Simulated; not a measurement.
# SiS2 (I-42d): reference runs

Aim: a first look at SiS2 with PBE, on the cell as given and on a disturbed one.

Everything below comes from runs of the program. Logs are shortened: lines on timing, memory, paths and dates and some standing lists are left out, and cuts for length are marked.

## 1. The crystal as given

Symmetry: I-42d, No. 122, tetragonal system. Conventional cell: a = 5.559 Å, b = 5.559 Å, c = 8.674 Å, α = 90.00°, β = 90.00°, γ = 90.00°. Around S (site symmetry 2) lie 2 Si at 2.14 Å. Si (site symmetry -4) has 4 S at 2.14 Å as nearest neighbours.

The cell comes from a database or a generator and needn't be the stable form of this composition.

## 2. Single point, PBE

Contents of input.yaml:

```yaml
crystal:
  lattice:
    - [-2.7796146958, 2.7796146958, 4.3369798791]
    - [2.7796146958, -2.7796146958, 4.3369798791]
    - [2.7796146958, 2.7796146958, -4.3369798791]
  atoms:
    - { symbol: S, position: [0.65798887, 0.625, 0.53298887] }
    - { symbol: S, position: [0.375, 0.90798887, 0.03298887] }
    - { symbol: S, position: [0.875, 0.34201113, 0.96701113] }
    - { symbol: S, position: [0.09201113, 0.125, 0.46701113] }
    - { symbol: Si, position: [0.0, 0.0, 0.0] }
    - { symbol: Si, position: [0.75, 0.25, 0.5] }
hamiltonian:
  xc: pbe
  pseudopotentials: { kind: paw }
kpoints:
  mp_grid: { grid: [7, 7, 7] }
scf:
  occupations: { method: fermi_dirac, width: 0.05 }
output:
  forces: true
  stress: true
  eigenvalues: true
```

Potentials or basis: built-in PAW.

Launch:

```bash
$ dft run input.yaml --threads 2 --pin off --max-ram 5120MiB --backend cpu --events-out ev --progress --plain --runs-dir out
```

Output:

```text
Warning: RAYON_NUM_THREADS=2 ignored (pool sized by the plan → 2); use --threads N
Engine: dft, aarch64-unknown-linux-gnu
Pseudopotentials: kind: paw
Pseudopotential: S, paw, valence charge 6, recommended cutoff 420 eV (normal), S.paw
Pseudopotential: Si, paw, valence charge 4, recommended cutoff 420 eV (normal), Si.paw
Functional definition: PBE
  parameter kappa = 0.804
  parameter beta = 0.06672455060314922
  exchange = pbe_x(kappa = kappa, mu = beta*pi^2/3)
  correlation = pbe_c(beta = beta)
Crystal: 6 atoms, lattice volume = 134.034 Å³
Basis set: ecut = 420 eV, 2631 PW (Γ), exchange–correlation on 80×80×80 points (8 copies of the dense FFT grid, shifted against one another)
Bands: 22, of which v1, the nominal top of the filled ones, is band 16 counted from 1 (15 counted from 0)
Symmetry: 8 space group operations
Space group: I-42d (ITA 122), of the structure as read, at distance tolerance 5.1e-5 Å
k-points: 40 of 343 (time reversal used)
Non-local potential: S, projectors of the file, l = 0: 2, l = 1: 2, l = 2: 2
Non-local potential: Si, projectors of the file, l = 0: 2, l = 1: 2, l = 2: 2
PAW form: soft (Blöchl's): semilocal exchange-correlation on the pseudo side does not see the compensation charge
PAW one-centre angular grid: S, 110 points (default); XC on 64 Gauss nodes
PAW one-centre angular grid: Si, 110 points (default); XC on 64 Gauss nodes
Initial density: superposition of atomic densities (neutral atoms: chi_scale 0, normalization atom), corrected by the library's trained network
Initial wavefunctions: pseudopotential atomic-orbital guess
Functional: x = pbe(κ = 0.804, μ = 0.2195149727645171), c = pbe(β = 0.06672455060314922)
SCF iter   1: F=—  HF=-4883.619519 eV  |F-HF|=—  |Δ(HF+E_count)|=         —  Δρ=1.18e-3  dr2=1.03e-3  ethr=1.77e-3  ⟨swp⟩=7.8  Hψ=5527  notcnv=0
preconditioner: auto → none  [insulator: Δε(μ)=3.240 eV  Ē_g=10.042 eV  σ=0.050 eV  W_gap=1.00  n_scr=14 (ndim 8)  ℏωp=18.1 eV  f_vac=0.000  D(μ)=0.00/eV (n_scr^D=0)  ε∞_Penn≈4.3]
SCF iter   2: F=—  HF=-4883.617830 eV  |F-HF|=—  |Δ(HF+E_count)|=   1.69e-3  Δρ=6.41e-4  dr2=3.51e-4  ethr=3.21e-6  ⟨swp⟩=2.3  Hψ=1911  notcnv=0  defer=1
SCF iter   3: F=—  HF=-4883.618197 eV  |F-HF|=—  |Δ(HF+E_count)|=   3.67e-4  Δρ=2.40e-4  dr2=3.58e-5  ethr=1.10e-6  ⟨swp⟩=2.0  Hψ=1253  notcnv=0  defer=1
SCF iter   4: F=—  HF=-4883.618338 eV  |F-HF|=—  |Δ(HF+E_count)|=   1.41e-4  Δρ=5.93e-5  dr2=4.37e-6  ethr=1.12e-7  ⟨swp⟩=2.0  Hψ=1395  notcnv=0  defer=1
iter 5 did not close the SCF: its close was put off for the readings that it lacked (scf_convergence_deferred on its scf_iter line)
SCF iter   5: F=-4883.618343 eV  HF=-4883.618343 eV  |F-HF|=3.86e-8  |Δ(HF+E_count)|=   4.54e-6  Δρ=8.47e-6  dr2=7.94e-8  ethr=1.37e-8  ⟨swp⟩=2.0  Hψ=1259  notcnv=0  defer=1
SCF iter   6: F=-4883.618343 eV  HF=-4883.618343 eV  |F-HF|=3.00e-10  |Δ(HF+E_count)|=   7.39e-8  Δρ=1.11e-6  dr2=1.55e-9  ethr=2.48e-10  ⟨swp⟩=7.2  Hψ=4259  notcnv=0
SCF 1 converged in 6 iterations: F = -4883.618343 eV  dr2 = 1.55e-9
SCF converged after 6 iterations
Free energy (F): -4883.618343 eV
Harris-Foulkes:  -4883.618343 eV  (|F-HF|=3.00e-10)
Internal energy: -4883.618343 eV  (E = F + TS)
E sigma→0 (E₀):  -4883.618343 eV
Fermi energy:    5.177043 eV
--- Per-component energies (eV) ---
  E_band       = -54.348419
  E_kinetic    = 513.495424
  E_local      = -709.600357  (includes V_loc(G=0)·N_el)
  E_nonlocal   = 164.026228
  E_hartree    = 223.773993
  E_xc         = -500.120879
  E_vxc        = -444.871316  (∫ρ·V_xc dr)
  E_paw        = -3426.863830  (= ΣΔE_a)
  E_vpaw       = -24.946758  (= ΣTr[D̂ρ^β])
  E_aug_tail   = 0.000018  (compensation charges beyond the density's cutoff)
  E_ewald      = -1148.328938
  E_smearing   = -0.000000  (= −TS)
  E_closure    = -0.000000  (closes the sum)
  Σ components = -4883.618343   (vs F -4883.618343, Δ=0.00e0)
--- Forces (eV/Å), atoms counted from 1 ---
  atom   1  S      0.00000000    -0.24812427     0.00000000
  atom   2  S     -0.24812427     0.00000000     0.00000000
  atom   3  S      0.24812427     0.00000000     0.00000000
  atom   4  S      0.00000000     0.24812427    -0.00000000
  atom   5  Si     0.00000000     0.00000000     0.00000000
  atom   6  Si     0.00000000     0.00000000     0.00000000
  max |Σ_I F_I| component: 8.59e-17 eV/Å
--- Stress (GPa, compression-positive) ---
        2.322957       0.000000       0.000000
        0.000000       2.322957      -0.000000
       -0.000000      -0.000000       1.792907
  P = ⅓ Tr σ = 2.1463 GPa (21.463 kbar)
--- Band table (eV; the first three rows and the last of 40) ---
  k-point 0: bands = ["-10.6588", "-8.3058", "-8.3058", "-7.8173", "-4.8650", "-1.3299", "-1.3299", "-0.5169", "-0.4762", "0.3317", "1.8431", "2.1970", "2.1970", "3.0303", "3.0303", "3.3790", "6.7258", "7.7316", "7.9518", "9.1480", "9.1480", "9.7857"]
  k-point 1: bands = ["-10.5592", "-8.4712", "-8.3320", "-7.8791", "-4.6832", "-1.7674", "-1.2088", "-0.3635", "-0.0082", "0.2610", "1.9914", "2.2140", "2.2392", "2.7147", "2.9611", "3.1938", "6.9730", "7.9806", "8.1872", "8.9860", "9.1890", "9.9262"]
  k-point 2: bands = ["-10.2744", "-8.8628", "-8.3749", "-8.0526", "-4.2260", "-2.3937", "-0.8583", "-0.1616", "0.1112", "0.7260", "1.5995", "2.1726", "2.5200", "2.7779", "2.9164", "2.9767", "7.3235", "7.8164", "8.3731", "8.7789", "9.4136", "9.5279"]
  k-point 39: bands = ["-9.6285", "-9.5322", "-8.4334", "-8.3795", "-3.1083", "-2.8860", "-0.5800", "-0.4972", "0.9847", "1.2495", "1.4293", "1.7373", "1.8073", "2.1869", "3.2739", "3.4289", "6.8384", "7.2179", "7.2756", "7.6589", "9.3253", "9.5073"]
```

It took 5.5 s on 2 threads of Arm Neoverse V1, shared host; peak memory 0.39 GiB.

What came out:

| Property | Result |
| --- | --- |
| Free energy | -4883.6183 eV |
| Pressure | 2.1 GPa |
| Largest force | 0.248 eV/Å |
| Band gap on the k mesh | 3.24 eV, indirect (least direct gap 3.35 eV) |

Forces on the atoms (eV/Å):
```
S    0.000 -0.248  0.000
S   -0.248  0.000  0.000
S    0.248  0.000  0.000
S    0.000  0.248  0.000
Si   0.000  0.000  0.000
Si   0.000  0.000  0.000
```

Stress tensor (GPa, compression positive):
```
2.32 0.00 0.00
0.00 2.32 0.00
0.00 0.00 1.79
```

Levels at points of the mesh, in eV from the valence-band top:
```csv
k point,band 13,band 14,band 15,band 16,band 17,band 18,band 19,band 20
"(0.00, 0.00, 0.00)",-1.29,-0.46,-0.46,-0.11,3.24,4.24,4.46,5.66
```

Caveat: odd divisions of the mesh miss points on the zone boundary, where band edges often lie, so the gap on the mesh can be too wide. A k mesh can miss the band edges.

## 3. Single point, PBE (atoms moved at random, drawn with an rms of 0.05 Å)

Contents of input.yaml:

```yaml
crystal:
  lattice:
    - [-2.7796146958, 2.7796146958, 4.3369798791]
    - [2.7796146958, -2.7796146958, 4.3369798791]
    - [2.7796146958, 2.7796146958, -4.3369798791]
  atoms:
    - { symbol: S, position: [0.657789, 0.62288, 0.531695] }
    - { symbol: S, position: [0.365839, 0.907047, 0.038741] }
    - { symbol: S, position: [0.872238, 0.342173, 0.96869] }
    - { symbol: S, position: [0.078916, 0.120097, 0.453238] }
    - { symbol: Si, position: [0.004858, -0.00213, 0.002029] }
    - { symbol: Si, position: [0.74114, 0.251106, 0.490831] }
hamiltonian:
  xc: pbe
  pseudopotentials: { kind: paw }
kpoints:
  mp_grid: { grid: [7, 7, 7] }
scf:
  occupations: { method: fermi_dirac, width: 0.05 }
output:
  forces: true
  stress: true
  eigenvalues: true
  write_density: true
  write_potential: true
  elf: true
  volumetric_format: npy
```

Potentials or basis: built-in PAW.

Launch:

```bash
$ dft run input.yaml --threads 2 --pin off --max-ram 5120MiB --backend cpu --events-out ev --progress --plain --runs-dir out
```

Output:

```text
Warning: RAYON_NUM_THREADS=2 ignored (pool sized by the plan → 2); use --threads N
[... 9 set-up lines as earlier in the session ...]
Crystal: 6 atoms, lattice volume = 134.034 Å³
Basis set: ecut = 420 eV, 2631 PW (Γ), exchange–correlation on 80×80×80 points (8 copies of the dense FFT grid, shifted against one another)
Bands: 22, of which v1, the nominal top of the filled ones, is band 16 counted from 1 (15 counted from 0)
Symmetry: 1 space group operations
Space group: P1 (ITA 1), of the structure as read, at distance tolerance 5.1e-5 Å
k-points: 172 of 343 (time reversal used)
[... 7 set-up lines as earlier in the session ...]
[... 15 lines left out ...]
Fermi energy:    5.170960 eV
--- Per-component energies (eV) ---
  E_band       = -55.826719
  E_kinetic    = 515.356798
  E_local      = -723.572685  (includes V_loc(G=0)·N_el)
  E_nonlocal   = 164.344843
  E_hartree    = 229.408612
  E_xc         = -500.784019
  E_vxc        = -445.725531  (∫ρ·V_xc dr)
  E_paw        = -3427.004111  (= ΣΔE_a)
  E_vpaw       = -25.048002  (= ΣTr[D̂ρ^β])
  E_aug_tail   = 0.000017  (compensation charges beyond the density's cutoff)
  E_ewald      = -1141.240455
  E_smearing   = -0.000000  (= −TS)
  E_closure    = -0.000000  (closes the sum)
  Σ components = -4883.491000   (vs F -4883.491000, Δ=0.00e0)
--- Forces (eV/Å), atoms counted from 1 ---
  atom   1  S      0.33984945    -0.60604480     0.26166539
  atom   2  S     -1.21141726     0.64560645     0.58549139
  atom   3  S     -0.35041995    -0.18710030     0.18479860
  atom   4  S      0.32845366     0.72043619    -0.31551254
  atom   5  Si     0.62956533    -1.40436765    -0.27705325
  atom   6  Si     0.26397531     0.83147324    -0.43938830
  max |Σ_I F_I| component: 6.54e-6 eV/Å
--- Stress (GPa, compression-positive) ---
        3.852523      -1.227445      -0.681275
       -1.227445       4.106784       1.121559
       -0.681275       1.121558       2.810134
  P = ⅓ Tr σ = 3.5898 GPa (35.898 kbar)
--- Band table (eV; the first three rows and the last of 172) ---
  k-point 0: bands = ["-10.7715", "-8.3994", "-8.3823", "-7.8068", "-4.9911", "-1.4329", "-1.3903", "-0.5723", "-0.4317", "0.3158", "1.7875", "2.1934", "2.2646", "2.9383", "3.0377", "3.3296", "6.7390", "7.7992", "8.0978", "9.0410", "9.2266", "9.7895"]
  k-point 1: bands = ["-10.6744", "-8.5521", "-8.4182", "-7.8749", "-4.7987", "-1.8229", "-1.2926", "-0.4233", "0.0052", "0.2625", "1.9125", "2.2441", "2.2867", "2.7005", "2.8809", "3.1499", "6.9822", "8.0315", "8.3165", "8.9123", "9.2658", "9.8628"]
  k-point 2: bands = ["-10.3986", "-8.9427", "-8.4655", "-8.0446", "-4.3225", "-2.4376", "-0.9470", "-0.2231", "0.1078", "0.7402", "1.6324", "2.0702", "2.5404", "2.6933", "2.8567", "2.9964", "7.3427", "7.8208", "8.4209", "8.7590", "9.4061", "9.5483"]
  k-point 171: bands = ["-10.3014", "-9.1291", "-8.4768", "-8.0113", "-4.1448", "-2.4664", "-1.0257", "-0.4041", "0.3413", "0.8488", "1.3288", "2.0039", "2.4873", "2.8853", "2.9614", "3.1066", "7.3133", "7.5642", "8.2394", "8.7467", "9.4270", "9.7512"]
```

rho_z.tsv:

```text
# z_ang	rho[e/angstrom^3]
# format = dft-planar-average/11
# lattice	-2.779614696	2.779614696	4.336979879
# lattice	2.779614696	-2.779614696	4.336979879
# lattice	2.779614696	2.779614696	-4.336979879
# sites	6
# site	16	1.380873666	1.574940805	3.248285168
# site	16	1.612034763	-1.396664657	5.352462033
# site	16	1.219208496	4.165961423	1.065687033
# site	16	1.374294318	1.145359693	-1.102568710
# site	14	-0.013784109	0.025063786	0.003031549
# site	14	0.002215353	2.726426769	2.174626766
0.000000	2.747563e-1
0.146334	2.746794e-1
0.292668	2.726182e-1
0.439003	2.681562e-1
0.585337	2.608385e-1
0.731671	2.505897e-1
[... 32 lines left out ...]
5.560699	2.689138e-1
5.707033	2.729364e-1
```

Run time: 32 s. Hardware: 2 threads of Arm Neoverse V1, shared host; peak memory 0.65 GiB.

What came out:

| Property | Result |
| --- | --- |
| Free energy | -4883.4910 eV |
| Pressure | 3.6 GPa |
| Largest force | 1.564 eV/Å |
| Band gap on the k mesh | 3.25 eV, indirect (least direct gap 3.38 eV) |

Forces in eV/Å, atoms in the order of the input:
```
S    0.340 -0.606  0.262
S   -1.211  0.646  0.585
S   -0.350 -0.187  0.185
S    0.328  0.720 -0.316
Si   0.630 -1.404 -0.277
Si   0.264  0.831 -0.439
```

Stress tensor (GPa, compression positive):
```
 3.85 -1.23 -0.68
-1.23  4.11  1.12
-0.68  1.12  2.81
```

Caveat: odd divisions of the mesh miss points on the zone boundary, where band edges often lie, so the gap on the mesh can be too wide.
